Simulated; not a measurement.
# CdO (Fm-3m): how the settings move a single-point run

How sensitive is a single-point run of CdO (Fm-3m) to its settings? A reference run comes first, then five runs with altered input.

Program: an electronic-structure code. Level of theory: reference: DFT PBE, scalar-relativistic, plane waves, PAW. These are calculated values, not measurements.

1 further run of the same task is left out (it didn't finish). Runs told in other sessions of the task aren't counted.

**Experimental background.**

**Q: What are the lattice constant and the bond length?**
A: An X-ray value quoted from earlier work gives $a = 4.695$ Å for the bulk [8]. Films grown by molecular-beam epitaxy (MBE) give $4.6845$ Å on m-plane sapphire, from the 220 reflection, and $4.6915$ Å on c-plane sapphire, from the 111 reflection [3]. Residual strain may explain why these are smaller. In powder at room temperature, Cd K-edge EXAFS finds Cd–O at $2.347 \pm 0.007$ Å and Cd–Cd at $3.329 \pm 0.006$ Å [1]. The first distance matches half the bulk cubic edge.

**Q: How large is the band gap?**
A: Photoemission on an epitaxial (100) film places the valence-band maximum, which lies away from $\Gamma$, $0.90 \pm 0.05$ eV below the minimum of the surface electron gas; the source takes this as the indirect gap [2]. The upper level is thus a surface subband, not the bulk band edge. Tauc plots of room-temperature transmission through MBE films on sapphire were read as indirect gaps of $2$ eV (c-plane) and $2.07$ eV (m-plane) [3]. These are unusually high against the accepted value of roughly $1$ eV, perhaps because weak indirect absorption is hard to isolate in a thin film. The photoemission value is the better guide, since it does not rest on extrapolating that absorption. The direct optical gap from the same transmission study is $2.42$ eV [3]; filling of the conduction band may have widened it.

**Q: What is known of the conduction-band mass?**
A: Angle-resolved photoemission on an MBE film on MgO(001) gives a band-edge mass of about $0.14\,m_0$ for the first subband of the surface accumulation layer [7]. The non-parabolic $k\cdot p$ fit uses a direct gap derived with a model potential, and the source notes that optical measurements give a slightly smaller mass for bulk electrons [7].

**Q: Where do the core levels lie?**
A: For the same type of film, the bulk components lie at $404.26 \pm 0.01$ eV (Cd $3d_{5/2}$) and $528.95 \pm 0.01$ eV (O $1s$) against the Fermi level [7]. The CdO components of an unetched sol-gel film lie at $404.3$ and $528.9$ eV, with C $1s$ set at $284.6$ eV [5]. A sputtered film gives about $404.56$ eV for Cd $3d_{5/2}$ [6]. Energy referencing may account for part of this spread. The Cd $3d$ splitting, free of that choice, is $6.75$ eV [5] or $6.80$ eV [6].

**Q: How does pressure shift the gap of a CdO/MgO superlattice?**
A: For a short-period superlattice on r-plane sapphire, a linear fit to room-temperature absorption gives a direct gap of $2.761 \pm 0.002$ eV at zero pressure, rising by $26 \pm 2$ meV/GPa [4]. These values describe the superlattice and should not be used for bulk CdO.

Sources

[1] "Local structural studies of the cubic Cd1–xCaxO system through Cd K-edge extended X-ray absorption spectroscopic studies" (2012, doi:10.1107/S0909049512018419)
[2] "On the Origin of the Two-Dimensional Electron Gas at the CdO (100) Surface" (2018, arXiv:1809.08057)
[3] "MBE grown preferentially oriented CdMgO alloy on m- and c-plane sapphire substrates" (2023, arXiv:2302.07030)
[4] "Pressure-dependent bandgap study of MBE grown {CdO/MgO} short period SLs using diamond anvil cell" (2024, arXiv:2402.08354)
[5] "High temperature mediated rocksalt to wurtzite phase transformation in cadmium oxide nano-sheets and their theoretical evidence" (2019, arXiv:1904.10735)
[6] "Fabrication of Nanosized Island-Like CdO Crystallites-Decorated TiO2 Rod Nanocomposites via a Combinational Methodology and Their Low-Concentration NO2 Gas-Sensing Behavior" (2017, doi:10.3390/ma10070778)
[7] "Three-dimensional band structure and surface electron accumulation of rs-CdxZn1−xO studied by angle-resolved photoemission spectroscopy" (2019, doi:10.1038/s41598-019-44423-9)
[8] "The Band-Gap Studies of Short-Period CdO/MgO Superlattices" (2021, doi:10.1186/s11671-021-03517-y)

The runs below aren't set against these values.

## Step 1: The system as given

It takes space group Fm-3m (No. 225, cubic). Conventional cell: a = 4.768 Å, b = 4.768 Å, c = 4.768 Å, α = 90.00°, β = 90.00°, γ = 90.00°. Cd (site symmetry m-3m) is surrounded by 6 O at 2.38 Å. O (site symmetry m-3m) is surrounded by 6 Cd at 2.38 Å.

Coordinates:

```xyz
2
Lattice="0.0000 2.3838 2.3838 2.3838 0.0000 2.3838 2.3838 2.3838 0.0000" Properties=species:S:1:pos:R:3 pbc="T T T"
Cd    0.0000    0.0000    0.0000
O     2.3838    2.3838    2.3838
```

## Step 2: Baseline

input.yaml

```yaml
crystal:
  lattice:
    - [0.0, 2.383814557, 2.383814557]
    - [2.383814557, 0.0, 2.383814557]
    - [2.383814557, 2.383814557, 0.0]
  atoms:
    - { symbol: Cd, position: [0.0, 0.0, 0.0] }
    - { symbol: O, position: [0.5, 0.5, 0.5] }
basis:
  ecutwfc: 420
  ecutrho_ratio: 4
kpoints:
  mp_grid: { grid: [12, 12, 12] }
hamiltonian:
  xc: pbe
scf:
  occupations: { method: gaussian, width: 0.05 }
output:
  forces: true
  stress: true
  eigenvalues: true
```

Launch:

```console
> dft run input.yaml --threads 2 --pin off --max-ram 2662MiB --backend cpu --events-out ev --progress --plain --runs-dir out
```

Excerpt of the output:

```text
[...]
Basis set: ecut = 420 eV, 531 PW (Γ), exchange–correlation on 48×48×48 points (8 copies of the dense FFT grid, shifted against one another)
[...]
k-points: 72 of 1728
[...]
SCF iter   1: F=—  HF=-8821.440081 eV  |F-HF|=—  |Δ(HF+E_count)|=         —  Δρ=1.02e-3  dr2=1.59e-4  ethr=1.77e-3  ⟨swp⟩=5.2  Hψ=5499  notcnv=0
preconditioner: auto → none  [insulator: Δε(μ)=0.335 eV  Ē_g=15.116 eV  σ=0.050 eV  W_gap=0.92  n_scr=14 (ndim 8)  ℏωp=30.3 eV  f_vac=0.003  D(μ)=0.07/eV (n_scr^D=0)  ε∞_Penn≈5.0]
SCF iter   2: F=—  HF=-8821.440483 eV  |F-HF|=—  |Δ(HF+E_count)|=   4.02e-4  Δρ=3.44e-4  dr2=6.41e-6  ethr=6.12e-7  ⟨swp⟩=2.1  Hψ=2732  notcnv=0
[...]
SCF iter   5: F=-8821.440531 eV  HF=-8821.440531 eV  |F-HF|=9.47e-8  |Δ(HF+E_count)|=   2.06e-6  Δρ=1.59e-5  dr2=1.40e-8  ethr=1.10e-9  ⟨swp⟩=2.0  Hψ=1873  notcnv=0
SCF iter   6: F=-8821.440531 eV  HF=-8821.440531 eV  |F-HF|=1.04e-9  |Δ(HF+E_count)|=   9.65e-8  Δρ=1.75e-6  dr2=2.22e-10  ethr=5.38e-11  ⟨swp⟩=2.0  Hψ=3608  notcnv=0
[...]
SCF converged after 6 iterations
Free energy (F): -8821.440531 eV
[...]
E sigma→0 (E₀):  -8821.440487 eV
[...]
Fermi energy:    11.893729 eV
[...]
  P = ⅓ Tr σ = 0.0018 GPa (0.018 kbar)
[...]
```

Wall time 0.79 s (2 threads of Arm Neoverse V2, shared host); peak memory 0.29 GiB.

## Step 3: Changing settings: ecutrho_ratio 12

Changes to input.yaml since step 2:

```diff
@@ -10,3 +10,3 @@
   ecutwfc: 420
-  ecutrho_ratio: 4
+  ecutrho_ratio: 12
 kpoints:
@@ -20,2 +20 @@
   stress: true
-  eigenvalues: true
```

Launch:

```console
> dft run input.yaml --threads 2 --pin off --max-ram 2662MiB --backend cpu --events-out ev --progress --plain --runs-dir out
```

Log, cut to the lines that bear on the results:

```text
Warning: RAYON_NUM_THREADS=2 ignored (pool sized by the plan → 2); use --threads N
[...]
Pseudopotentials: kind: paw
Pseudopotential: Cd, paw, valence charge 20, recommended cutoff 420 eV (normal), Cd.paw
Pseudopotential: O, paw, valence charge 6, recommended cutoff 420 eV (normal), O.paw
Functional definition: PBE
[...]
Crystal: 2 atoms, lattice volume = 27.092 Å³
Basis set: ecut = 420 eV, 531 PW (Γ), exchange–correlation on 80×80×80 points (8 copies of the dense FFT grid, shifted against one another)
Bands: 17, of which v1, the nominal top of the filled ones, is band 13 counted from 1 (12 counted from 0)
Symmetry: 48 space group operations
Space group: Fm-3m (ITA 225), of the structure as read, at distance tolerance 3.0e-5 Å
k-points: 72 of 1728
[...]
SCF iter   1: F=—  HF=-8821.440093 eV  |F-HF|=—  |Δ(HF+E_count)|=         —  Δρ=1.03e-3  dr2=1.59e-4  ethr=1.77e-3  ⟨swp⟩=5.3  Hψ=5503  notcnv=0
[...]
SCF iter   6: F=-8821.440540 eV  HF=-8821.440540 eV  |F-HF|=1.01e-9  |Δ(HF+E_count)|=   9.31e-8  Δρ=1.79e-6  dr2=2.23e-10  ethr=5.38e-11  ⟨swp⟩=2.0  Hψ=3603  notcnv=0
[...]
SCF converged after 6 iterations
Free energy (F): -8821.440540 eV
[...]
E sigma→0 (E₀):  -8821.440496 eV
Entropy (-TS):   -0.000088 eV (-0.044 meV/atom)
Fermi energy:    11.893731 eV
[...]
--- Forces (eV/Å), atoms counted from 1 ---
  atom   1  Cd    -0.00000000     0.00000000    -0.00000000
  atom   2  O      0.00000000     0.00000000    -0.00000000
[...]
--- Stress (GPa, compression-positive) ---
        0.001737       0.000000      -0.000000
       -0.000000       0.001737      -0.000000
       -0.000000       0.000000       0.001737
  P = ⅓ Tr σ = 0.0017 GPa (0.017 kbar)
```

It took 0.97 s on 2 threads of Arm Neoverse V2, shared host; peak memory 0.34 GiB.

Changing the numerical grids hardly moves the energy: 0.0 meV/atom.

## Step 4: Variant: chi_scale 0.3

Changes to input.yaml since step 2:

```diff
@@ -17,2 +17,3 @@
   occupations: { method: gaussian, width: 0.05 }
+  initial_density: { chi_scale: 0.3 }
 output:
@@ -20,2 +21 @@
   stress: true
-  eigenvalues: true
```

Launch:

```console
> dft run input.yaml --threads 2 --pin off --max-ram 2662MiB --backend cpu --events-out ev --progress --plain --runs-dir out
```

Log, cut to the lines that bear on the results:

```text
Warning: RAYON_NUM_THREADS=2 ignored (pool sized by the plan → 2); use --threads N
[...]
[... 4 set-up lines as earlier in the session ...]
[...]
Crystal: 2 atoms, lattice volume = 27.092 Å³
Basis set: ecut = 420 eV, 531 PW (Γ), exchange–correlation on 48×48×48 points (8 copies of the dense FFT grid, shifted against one another)
Bands: 17, of which v1, the nominal top of the filled ones, is band 13 counted from 1 (12 counted from 0)
[... 2 set-up lines as earlier in the session ...]
k-points: 72 of 1728
[...]
SCF iter   1: F=—  HF=-8842.307802 eV  |F-HF|=—  |Δ(HF+E_count)|=         —  Δρ=5.18e-1  dr2=8.28e1  ethr=3.10e-3  ⟨swp⟩=5.9  Hψ=6276  notcnv=0
[...]
SCF iter   9: F=-8821.440531 eV  HF=-8821.440531 eV  |F-HF|=3.64e-12  |Δ(HF+E_count)|=  5.64e-10  Δρ=3.02e-7  dr2=1.58e-11  ethr=1.22e-11  ⟨swp⟩=1.2  Hψ=3405  notcnv=0
[...]
SCF converged after 9 iterations
Free energy (F): -8821.440531 eV
[...]
E sigma→0 (E₀):  -8821.440487 eV
Entropy (-TS):   -0.000088 eV (-0.044 meV/atom)
Fermi energy:    11.893734 eV
[...]
--- Forces (eV/Å), atoms counted from 1 ---
  atom   1  Cd    -0.00000000    -0.00000000    -0.00000000
  atom   2  O      0.00000000    -0.00000000    -0.00000000
[...]
--- Stress (GPa, compression-positive) ---
        0.001704      -0.000000      -0.000000
       -0.000000       0.001704      -0.000000
       -0.000000       0.000000       0.001704
  P = ⅓ Tr σ = 0.0017 GPa (0.017 kbar)
```

Run time: 1.1 s. Hardware: 2 threads of Arm Neoverse V2, shared host; peak memory 0.28 GiB.

Same state: the changed start leaves the energy within 0.5 meV/atom. Cost: 9 SCF cycles against 6.

## Step 5: Variant: symmetry.detect false, lower_state_search light

Changes to input.yaml since step 2:

```diff
@@ -8,2 +8,3 @@
     - { symbol: O, position: [0.5, 0.5, 0.5] }
+  symmetry: { detect: false }
 basis:
@@ -17,2 +18,3 @@
   occupations: { method: gaussian, width: 0.05 }
+  lower_state_search: light
 output:
@@ -20,2 +22 @@
   stress: true
-  eigenvalues: true
```

Launch:

```console
> dft run input.yaml --threads 2 --pin off --max-ram 2662MiB --backend cpu --events-out ev --progress --plain --runs-dir out
```

Log, cut to the lines that bear on the results:

```text
Warning: RAYON_NUM_THREADS=2 ignored (pool sized by the plan → 2); use --threads N
[...]
[... 4 set-up lines as earlier in the session ...]
[...]
Crystal: 2 atoms, lattice volume = 27.092 Å³
Basis set: ecut = 420 eV, 531 PW (Γ), exchange–correlation on 48×48×48 points (8 copies of the dense FFT grid, shifted against one another)
Bands: 17, of which v1, the nominal top of the filled ones, is band 13 counted from 1 (12 counted from 0)
Symmetry: 1 space group operations
k-points: 868 of 1728 (time reversal used)
[...]
SCF iter   1: F=—  HF=-8821.440083 eV  |F-HF|=—  |Δ(HF+E_count)|=         —  Δρ=1.02e-3  dr2=1.59e-4  ethr=1.77e-3  ⟨swp⟩=5.2  Hψ=66800  notcnv=0
[...]
SCF iter   6: F=-8821.440531 eV  HF=-8821.440531 eV  |F-HF|=1.04e-9  |Δ(HF+E_count)|=   9.67e-8  Δρ=1.75e-6  dr2=2.22e-10  ethr=5.41e-11  ⟨swp⟩=2.0  Hψ=43685  notcnv=0
[...]
SCF converged after 6 iterations
Free energy (F): -8821.440531 eV
[...]
E sigma→0 (E₀):  -8821.440487 eV
Entropy (-TS):   -0.000088 eV (-0.044 meV/atom)
Fermi energy:    11.893729 eV
[...]
--- Forces (eV/Å), atoms counted from 1 ---
  atom   1  Cd    -0.00000001    -0.00000017     0.00000008
  atom   2  O     -0.00000000     0.00000001     0.00000000
[...]
--- Stress (GPa, compression-positive) ---
        0.001756       0.000000       0.000000
        0.000000       0.001755      -0.000000
        0.000000      -0.000000       0.001755
  P = ⅓ Tr σ = 0.0018 GPa (0.018 kbar)
```

Run time: 12 s. Hardware: 2 threads of Arm Neoverse V2, shared host; peak memory 0.65 GiB.

The changed input (use of symmetry and search for lower states) leaves the energy the same to the digits printed.

## Step 6: Variant: n_extra_bands 4, scf.algorithm density_mixing

Changes to input.yaml since step 2:

```diff
@@ -17,2 +17,4 @@
   occupations: { method: gaussian, width: 0.05 }
+  n_extra_bands: 4
+  algorithm: density_mixing
 output:
@@ -20,2 +22 @@
   stress: true
-  eigenvalues: true
```

Launch:

```console
> dft run input.yaml --threads 2 --pin off --max-ram 2662MiB --backend cpu --events-out ev --progress --plain --runs-dir out
```

Log, cut to the lines that bear on the results:

```text
Warning: RAYON_NUM_THREADS=2 ignored (pool sized by the plan → 2); use --threads N
scf.n_extra_bands = 4 over 13 filled bands (N_el = 26.0): the run solves 17 bands
[...]
[... 4 set-up lines as earlier in the session ...]
[...]
Crystal: 2 atoms, lattice volume = 27.092 Å³
Basis set: ecut = 420 eV, 531 PW (Γ), exchange–correlation on 48×48×48 points (8 copies of the dense FFT grid, shifted against one another)
Bands: 17, of which v1, the nominal top of the filled ones, is band 13 counted from 1 (12 counted from 0)
[... 2 set-up lines as earlier in the session ...]
k-points: 72 of 1728
[...]
SCF iter   1: F=—  HF=-8821.440081 eV  |F-HF|=—  |Δ(HF+E_count)|=         —  Δρ=1.02e-3  dr2=1.59e-4  ethr=1.77e-3  ⟨swp⟩=5.2  Hψ=5499  notcnv=0
[...]
SCF iter   6: F=-8821.440531 eV  HF=-8821.440531 eV  |F-HF|=1.04e-9  |Δ(HF+E_count)|=   9.65e-8  Δρ=1.75e-6  dr2=2.22e-10  ethr=5.38e-11  ⟨swp⟩=2.0  Hψ=3608  notcnv=0
[...]
SCF converged after 6 iterations
Free energy (F): -8821.440531 eV
[...]
E sigma→0 (E₀):  -8821.440487 eV
Entropy (-TS):   -0.000088 eV (-0.044 meV/atom)
Fermi energy:    11.893729 eV
[...]
--- Forces (eV/Å), atoms counted from 1 ---
  atom   1  Cd    -0.00000000    -0.00000000    -0.00000000
  atom   2  O      0.00000000    -0.00000000    -0.00000000
[...]
--- Stress (GPa, compression-positive) ---
        0.001756      -0.000000      -0.000000
       -0.000000       0.001756       0.000000
       -0.000000       0.000000       0.001756
  P = ⅓ Tr σ = 0.0018 GPa (0.018 kbar)
```

Run time: 0.78 s. Hardware: 2 threads of Arm Neoverse V2, shared host; peak memory 0.29 GiB.

Energy and cycle count are those of the reference, so the change (solver) left the result and the number of cycles as they were.

## Step 7: A run with other settings

Changes to input.yaml since step 2:

```diff
@@ -16,3 +16,4 @@
 scf:
-  occupations: { method: gaussian, width: 0.05 }
+  occupations: { method: tetrahedron }
+  convergence: { dr2_threshold: 0.0001 }
 output:
@@ -20,2 +21 @@
   stress: true
-  eigenvalues: true
```

Launch:

```console
> dft run input.yaml --threads 2 --pin off --max-ram 2662MiB --backend cpu --events-out ev --progress --plain --runs-dir out
```

Log, cut to the lines that bear on the results:

```text
Warning: output.forces, output.stress, relax.cell or npt_langevin: where a Kohn–Sham band that disperses or a degenerate level is filled in part under the method tetrahedron, the forces or the stress that this run publishes need not agree with its energy (scf.occupations.method in the [...]
Warning: scf.convergence.dr2_threshold = 1e-4 eV is looser than this run's default, which is 1e-7 eV or tighter. The error in the forces grows as the threshold's square root, so leave the key out unless less accurate forces are enough
Warning: output.stress: scf.convergence.dr2_threshold = 1e-4 eV is looser than the 2e-10 eV advised for a printed stress (1e-10 eV for each atom of the cell: 2). What an SCF threshold leaves in a stress goes as its square root, and in the free energy as the threshold itself, and one [...]
Warning: RAYON_NUM_THREADS=2 ignored (pool sized by the plan → 2); use --threads N
[...]
[... 4 set-up lines as earlier in the session ...]
[...]
Crystal: 2 atoms, lattice volume = 27.092 Å³
[...]
[... 2 set-up lines as earlier in the session ...]
k-points: 72 of 1728
[...]
SCF iter   1: F=—  HF=-8821.439908 eV  |F-HF|=—  |Δ(HF+E_count)|=         —  Δρ=1.04e-3  dr2=1.63e-4  ethr=1.77e-3  ⟨swp⟩=5.0  Hψ=5658  notcnv=0
[...]
SCF iter   3: F=-8821.440358 eV  HF=-8821.440357 eV  |F-HF|=1.07e-6  |Δ(HF+E_count)|=   3.77e-5  Δρ=1.52e-4  dr2=3.48e-6  ethr=1.07e-7  ⟨swp⟩=3.0  Hψ=3387  notcnv=0
[...]
SCF converged after 3 iterations
Stability not checked: this state was not tested for a lower state beside it, because cold or Methfessel-Paxton smearing, or corrected tetrahedra, fill the levels in a way that the test cannot read (fill_not_monotonic; see scf.lower_state_search)
Free energy (F): -8821.440358 eV
[...]
E sigma→0 (E₀):  -8821.440358 eV
Entropy (-TS):   -0.000011 eV (-0.006 meV/atom)
Fermi energy:    11.826404 eV
[...]
--- Forces (eV/Å), atoms counted from 1 ---
  atom   1  Cd    -0.00000000    -0.00000000    -0.00000000
  atom   2  O      0.00000000    -0.00000000    -0.00000000
[...]
--- Stress (GPa, compression-positive) ---
       -0.009126       0.000000      -0.000000
        0.000000      -0.009126       0.000000
        0.000000       0.000000      -0.009126
  P = ⅓ Tr σ = -0.0091 GPa (-0.091 kbar)
--- Band table (eV; the first three rows and the last of 72) ---
  k-point 0: bands = ["-88.5444", "-49.6333", "-49.6333", "-49.6333", "-5.2051", "5.2127", "5.2127", "5.2127", "5.4901", "5.4901", "10.6452", "10.6452", "10.6452", "11.3521", "26.3299", "28.5811", "28.5811"]
[...]
```

Wall time 0.62 s (2 threads of Arm Neoverse V2, shared host); peak memory 0.28 GiB.

## Step 8: Checking the result

The run converged and reported no error, with warnings (band table not solved further, force scf threshold loose, stress scf threshold loose). Its log warns: «output.forces, output.stress, relax.cell or npt_langevin: where a Kohn–Sham band that disperses or a degenerate level is filled in part under the method tetrahedron ...»

Look at the input: scf.convergence.dr2_threshold is 0.0001. The threshold is looser than the default, so the loop may stop short of self-consistency.

The way back: delete scf.convergence.dr2_threshold (the default then holds).

Changing the smearing and convergence setting hardly moves the energy: +0.1 meV/atom. Cost: 3 SCF cycles against 6.

## Step 9: Side by side

```tsv
run	ending	energy change	pressure (GPa)	gap (eV)	force (eV/Å)	cycles	time
reference	converged	0	0.0	0.00	0.00	6	0.79 s
1: ecutrho_ratio 12	converged	0.0 meV/atom	0.0	0.00	0.00	6	0.97 s
2: chi_scale 0.3	converged	0.0 meV/atom	0.0	0.00	0.00	9	1.1 s
3: symmetry.detect false, lower_state_search light	converged	0.0 meV/atom	0.0	0.00	0.00	6	12 s
4: n_extra_bands 4, scf.algorithm density_mixing	converged	0.0 meV/atom	0.0	0.00	0.00	6	0.78 s
5: occupations.method tetrahedron, dr2_threshold 0.0001, width left out	converged	+0.1 meV/atom (σ→0)	0.0	0.00	0.00	3	0.62 s
```

Residual by cycle in the longest SCF loop of each run; runs are numbered as in the table. The quantity is the density residual dr2, in eV.

```tsv
cycle	reference	run 1	run 2	run 3	run 4	run 5
1	1.6e-4	1.6e-4	82.8	1.6e-4	1.6e-4	1.6e-4
2	6.4e-6	6.4e-6	2.7	6.4e-6	6.4e-6	2.8e-5
3	1.5e-6	1.5e-6	0.258	1.5e-6	1.5e-6	3.5e-6
4	2.9e-7	2.9e-7	0.0761	2.9e-7	2.9e-7	-
5	1.4e-8	1.4e-8	0.00231	1.4e-8	1.4e-8	-
6	2.2e-10	2.2e-10	1.7e-4	2.2e-10	2.2e-10	-
7	-	-	8.3e-7	-	-	-
8	-	-	3.2e-9	-	-	-
9	-	-	1.6e-11	-	-	-
```

What this shows: Semilocal functionals close small gaps, so the missing gap need not be the real solid's. Of the variants the dearest is «symmetry.detect false, lower_state_search light» (12 s), the cheapest «occupations.method tetrahedron, dr2_threshold 0.0001, width left out» (0.62 s), on a shared host.
